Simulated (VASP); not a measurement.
# HBr (Cmc2_1) in VASP: electric field gradients with PBE

Aim: the electric field gradients of HBr with PBE.

Everything below comes from runs of VASP 6.6.1. Logs are shortened: lines on timing, memory, paths and dates and some standing lists are left out, and cuts for length are marked.

## (1) The structure

Symmetry: Cmc2_1, No. 36, orthorhombic system. Conventional cell: a = 6.120 Å, b = 5.440 Å, c = 5.614 Å, α = 90.00°, β = 90.00°, γ = 90.00°. H (site symmetry m) has 1 Br at 1.38 Å as nearest neighbours. Br (site symmetry m) has 1 H at 1.38 Å as nearest neighbours.

## (2) Electric field gradients, PBE

The input, INCAR:

```
SYSTEM = HBr
PREC = Accurate
ENCUT = 520
EDIFF = 1E-8
ISMEAR = -1
SIGMA = 0.02
LREAL = .False.
LASPH = .True.
NELM = 100
ALGO = Fast
ISIF = 2
LWAVE = .False.
LCHARG = .False.
GGA = PE
LEFG = .True.
NBANDS = 16
```

The input, KPOINTS:

```
regular mesh
0
Gamma
  6 6 4
  0 0 0
```

The input, POSCAR:

```
HBr
1.0
    3.0600000000     -2.7200000000      0.0000000000
    3.0600000000      2.7200000000      0.0000000000
    0.0000000000      0.0000000000      5.6140000000
H Br
2 2
Direct
    0.9250000000      0.0750000000      0.8210000000
    0.0750000000      0.9250000000      0.3210000000
    0.7500000000      0.2500000000      0.0000000000
    0.2500000000      0.7500000000      0.5000000000
```

Potentials or basis: VASP PAW PBE potentials, release 64 (H, Br).

Run with:

```
$ cat potpaw_PBE.64/H/POTCAR potpaw_PBE.64/Br/POTCAR > POTCAR
$ mpirun -np 1 vasp_std > vasp.out
```

OUTCAR:

```text
SYSTEM = HBr
   PREC = Accurate
   ENCUT = 520
   EDIFF = 1E-8
   ISMEAR = -1
   LREAL = .False.
   LASPH = .True.
   NELM = 100
   ISIF = 2
   GGA = PE

 ion  position               nearest neighbor table
   1  0.925  0.075  0.821-   3 1.38
   2  0.075  0.925  0.321-   4 1.38
   3  0.750  0.250  0.000-   1 1.38
   4  0.250  0.750  0.500-   2 1.38

  LATTYP: Found a base centered orthorhombic cell.
 ALAT       =     5.4400000000
 B/A-ratio  =     1.1250000000
 C/A-ratio  =     1.0319852941

  Lattice vectors:

 A1 = (  -3.0600000000,  -2.7200000000,   0.0000000000)
 A2 = (   3.0600000000,  -2.7200000000,   0.0000000000)
 A3 = (   0.0000000000,   0.0000000000,   5.6140000000)

Analysis of symmetry for initial positions (statically):
=====================================================================
 Subroutine PRICEL returns:
 Original cell was already a primitive cell.

 Routine SETGRP: Setting up the symmetry group for a
 base centered orthorhombic supercell.

 Subroutine GETGRP returns: Found  4 space group operations
 (whereof  2 operations were pure point group operations)
 out of a pool of  8 trial point group operations.

The static configuration has the point symmetry C_1h.
 The point group associated with its full space group is C_2v.

Analysis of symmetry for dynamics (positions and initial velocities):
=====================================================================
 Subroutine PRICEL returns:
 Original cell was already a primitive cell.

 Routine SETGRP: Setting up the symmetry group for a
 base centered orthorhombic supercell.

 Subroutine GETGRP returns: Found  4 space group operations
 (whereof  2 operations were pure point group operations)
 out of a pool of  8 trial point group operations.

The dynamic configuration has the point symmetry C_1h.
 The point group associated with its full space group is C_2v.

 Subroutine INISYM returns: Found  4 space group operations
 (whereof  2 operations are pure point group operations),
 and found     1 'primitive' translations

----------------------------------------------------------------------------------------

                                     Primitive cell

  volume of cell :      93.4529

  direct lattice vectors                    reciprocal lattice vectors
     3.060000000 -2.720000000  0.000000000     0.163398693 -0.183823529  0.000000000
     3.060000000  2.720000000  0.000000000     0.163398693  0.183823529  0.000000000
     0.000000000  0.000000000  5.614000000     0.000000000  0.000000000  0.178126113

  length of vectors
     4.094142157  4.094142157  5.614000000     0.245947602  0.245947602  0.178126113

  position of ions in fractional coordinates (direct lattice)
     0.925000000  0.075000000  0.821000000
     0.075000000  0.925000000  0.321000000
     0.750000000  0.250000000  0.000000000
     0.250000000  0.750000000  0.500000000

  ion indices of the primitive-cell ions
   primitive index   ion index
                 1           1
                 2           2
                 3           3
                 4           4

----------------------------------------------------------------------------------------

 KPOINTS: regular mesh

Automatic generation of k-mesh.
 Grid dimensions read from file:
 generate k-points for:    6    6    4

 Generating k-lattice:

  Cartesian coordinates                     Fractional coordinates (reciprocal lattice)
     0.027233115 -0.030637255  0.000000000     0.166666667 -0.000000000  0.000000000
     0.027233115  0.030637255  0.000000000    -0.000000000  0.166666667  0.000000000
     0.000000000  0.000000000  0.044531528     0.000000000  0.000000000  0.250000000
[... 44 lines left out ...]
   ions per type =               2   2
   NGX,Y,Z   is equivalent  to a cutoff of  12.18, 12.18, 12.44 a.u.
   NGXF,Y,Z  is equivalent  to a cutoff of  24.36, 24.36, 24.87 a.u.
 SYSTEM =  HBr
   PREC   = accura    normal or accurate (medium, high low for compatibility)
   ISTART =      0    job   : 0-new  1-cont  2-samecut
   ICHARG =      2    charge: 1-file 2-atom 10-const
   ISPIN  =      1    spin polarized calculation?
   LNONCOLLINEAR =      F non collinear calculations
   LSORBIT =      F    spin-orbit coupling
   LASPH  =      T    aspherical Exc in radial PAW
   ENCUT  =  520.0 eV  38.22 Ry    6.18 a.u.   7.61  7.61 10.44*2*pi/ulx,y,z
   NELM   =    100;   NELMIN=  2; NELMDL= -5     # of ELM steps
   EDIFF  = 0.1E-07   stopping-criterion for ELM
   LREAL  =      F    real-space projection
   EDIFFG = 0.1E-06   stopping-criterion for IOM
   NSW    =      0    number of steps for IOM
   IBRION =     -1    ionic relax: 0-MD 1-quasi-New 2-CG
   NFREE  =      0    steps in history (QN), initial steepest desc. (CG)
   ISIF   =      2    stress and relaxation
   ISYM   =      2    0-nonsym 1-usesym 2-fastsym
   POTIM  = 0.5000    time-step for ionic-motion
   TEBEG  =    0.0;   TEEND  =   0.0 temperature during run
   PSTRESS=    0.0 pullay stress
   NELECT =      16.0000    total number of electrons
   NUPDOWN=      -1.0000    fix difference up-down
   EMIN   =  10.00;   EMAX   =-10.00  energy-range for DOS
   EFERMI =   0.00;   METHOD = LEGACY
   ISMEAR =    -1;   SIGMA  =   0.02  broadening in eV -4-tet -1-fermi 0-gaus
   EFERMI_NEDOS =   21; number of points for ismear=-14 and -15
   IALGO  =     68    algorithm
   IMIX   =      4    mixing-type and parameters
     AMIX     =   0.40;   BMIX     =  1.00
     AMIX_MAG =   1.60;   BMIX_MAG =  1.00
  volume/ion in A,a.u.               =      23.36       157.66
  Fermi-wavevector in a.u.,A,eV,Ry     =   0.909042  1.717840 11.243273  0.826357
  Thomas-Fermi vector in A             =   2.033040
   LORBIT       =      0    0 simple, 1 ext, 2 COOP (PROOUT), +10 PAW based schemes
   GGA     = PE    functional components
   LHFCALC =     F    Hartree Fock is set to
   AEXX    =    0.0000 exact exchange contribution
   IVDW    =     0    specifies the selected vdW correction
   LEPSILON=     F    determine dielectric tensor
   LRPA    =     F    only Hartree local field effects (RPA)
 non-spin polarized calculation
 RMM-DIIS sequential band-by-band and
  energy-cutoff  :      520.00
  volume of cell :       93.45
 maximum number of plane-waves:      2534
   NGX = 15   NGY = 15   NGZ = 21

 number of electron      15.9999996 magnetization

 Free energy of the ion-electron system (eV)
  ---------------------------------------------------
  ext. energy  EPLUGINS =         0.00000000
  ---------------------------------------------------
  free energy    TOTEN  =       -10.89214597 eV

  energy without entropy =      -10.89214597  energy(sigma->0) =      -10.89214597

 E-fermi :  -1.6069     XC(G=0):  -7.0954

 val. band max:       -1.9944158095   @ k =   0.0000   0.0000   0.0000
 cond. band min:       2.7757149093   @ k =   0.0000   0.0000   0.0000
 fundamental gap:      4.7701307188
 Fermi energy:        -1.6069132699

 k-point     1 :       0.0000    0.0000    0.0000
  band No.  band energies     occupation
      1     -16.3077      2.00000
      2     -15.7620      2.00000
      3      -6.8956      2.00000
      4      -6.1198      2.00000
      5      -2.6449      2.00000
      6      -2.5069      2.00000
[... 433 lines left out ...]
      3      -6.6642      2.00000
      4      -6.4887      2.00000
      5      -3.6252      2.00000
      6      -3.0899      2.00000
[... 8 lines left out ...]
     15      10.1945      0.00000
     16      10.6667      0.00000

 [... further k-points ...]

------------------------ aborting loop because EDIFF is reached ----------------------------------------

  FORCE on cell =-STRESS in cart. coord.  units (eV):
  Direction    XX          YY          ZZ          XY          YZ          ZX
  --------------------------------------------------------------------------------------
  -------------------------------------------------------------------------------------
  Total        0.5878415      2.6530002      2.8559987      0.0000000      0.0000000      0.0000000
  in kB       10.0780866     45.4836308     48.9638840      0.0000000      0.0000000      0.0000000
  external PRESSURE =      34.8418671 kB  Pullay stress =       0.0000000 kB

 VOLUME and BASIS-vectors are now :
 -----------------------------------------------------------------------------
  energy-cutoff  :      520.00
  volume of cell :       93.45
      direct lattice vectors                 reciprocal lattice vectors
     3.060000000 -2.720000000  0.000000000     0.163398693 -0.183823529  0.000000000
     3.060000000  2.720000000  0.000000000     0.163398693  0.183823529  0.000000000
     0.000000000  0.000000000  5.614000000     0.000000000  0.000000000  0.178126113

 POSITION                                       TOTAL-FORCE (eV/Angst)
 -----------------------------------------------------------------------------------
      3.06000     -2.31200      4.60909         0.000000     -1.183564     -1.234760
      3.06000      2.31200      1.80209         0.000000      1.183564     -1.234760
      3.06000     -1.36000      0.00000         0.000000      1.180260      1.234760
      3.06000      1.36000      2.80700         0.000000     -1.180260      1.234760
 -----------------------------------------------------------------------------------
    total drift:                               -0.000000      0.000000      0.000004

  FREE ENERGIE OF THE ION-ELECTRON SYSTEM (eV)
  ---------------------------------------------------
  free  energy   TOTEN  =       -10.8921459740 eV

  energy  without entropy=      -10.8921459740  energy(sigma->0) =      -10.89214597

 Electric field gradients (V/A^2)
---------------------------------------------------------------------
 ion       V_xx      V_yy      V_zz      V_xy      V_xz      V_yz
---------------------------------------------------------------------
   1     -12.322     5.131     7.191     0.000     0.000    18.076
   2     -12.322     5.131     7.191     0.000    -0.000   -18.076
   3    -326.175   131.556   194.619    -0.000    -0.000   402.921
   4    -326.175   131.556   194.619     0.000     0.000  -402.921
---------------------------------------------------------------------

 Electric field gradients after diagonalization (V/A^2)
 (convention: |V_zz| > |V_xx| > |V_yy|)
----------------------------------------------------------------------
 ion       V_xx      V_yy      V_zz     asymmetry (V_yy - V_xx)/ V_zz
----------------------------------------------------------------------
   1     -12.322   -11.944    24.266       0.016
   2     -12.322   -11.944    24.266       0.016
   3    -326.175  -241.065   567.240       0.150
   4    -326.175  -241.065   567.240       0.150
----------------------------------------------------------------------

           NMR quadrupolar parameters

 Cq : quadrupolar parameter    Cq=e*Q*V_zz/h
 eta: asymmetry parameters     (V_yy - V_xx)/ V_zz
 Q  : nuclear electric quadrupole moment in mb (millibarn)
----------------------------------------------------------------------
 ion       Cq(MHz)       eta       Q (mb)
----------------------------------------------------------------------
   1       0.059       0.016       1.000
   2       0.059       0.016       1.000
   3       1.372       0.150       1.000
   4       1.372       0.150       1.000
----------------------------------------------------------------------
```

It took 48 s on 1 thread of Intel Xeon Platinum 8259CL at 2.50GHz (Skylake/Cascade Lake), shared host; peak memory 0.21 GiB.

Results:

```yaml
Free_energy: -10.8921 eV
Pressure: 3.5 GPa
Largest_force: 1.710 eV/Å
Band_gap_on_the_k_mesh: 4.77 eV, direct
```

Forces on the atoms (eV/Å):
```
H    0.000 -1.184 -1.235
H    0.000  1.184 -1.235
Br   0.000  1.180  1.235
Br   0.000 -1.180  1.235
```

Electric field gradients, principal values (V/Å²):
```tsv
atom	Vxx	Vyy	Vzz
1 H	-11.944	-12.322	24.266
2 H	-11.944	-12.322	24.266
3 Br	-241.065	-326.175	567.240
4 Br	-241.065	-326.175	567.240
```

Caveat: forces of over 1 eV/Å show positions far from the minimum, so gaps and moduli don't describe the material at rest. As with any semilocal functional, this PBE gap is likely too small.
